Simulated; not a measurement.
The system is KF (Carobbiite).

```xyz
2
Lattice="0.0000 2.6719 2.6719 2.6719 0.0000 2.6719 2.6719 2.6719 0.0000" Properties=species:S:1:pos:R:3 pbc="T T T"
K     0.0000    0.0000    0.0000
F     2.6719    2.6719    2.6719
```

Base run:

| Property | Result |
| --- | --- |
| Program | unnamed code |
| Functional | PBE |
| Potentials or basis | all-electron LAPW, scalar-relativistic |
| Cutoff | 204 eV |
| Density cutoff | 816 eV |
| Basis error allowed | 0.001 eV/atom |
| k mesh | 9 × 9 × 9 |
| Occupations | fermi-dirac, width 0.05 eV |
| Spin | no spin polarisation |

Its results: band gap on the k mesh 6.18 eV, direct; pressure 1.4 GPa.

**Question.** The run is repeated on the same cell with these changes: functional from PBE to r2SCAN. What comes out?

**Answer.** Band gap on the k mesh 6.83 eV, direct; pressure -0.5 GPa.

r2SCAN gives the wider gap, since meta-GGAs in the generalised Kohn-Sham scheme recover part of the derivative discontinuity.

Caveats: an odd mesh through Γ misses points on the zone boundary, where band edges often lie (some runs).

Not every run made on this cell is shown here.

Wall times with 2 atoms in the input: PBE single point, 5.2 s on one thread of Intel Xeon Platinum 8488C (Sapphire Rapids); r2SCAN band structure, 11 s on one thread of Arm Neoverse V1. Each time covers all that its run computed. The hosts were shared with other jobs. The program was a development build.
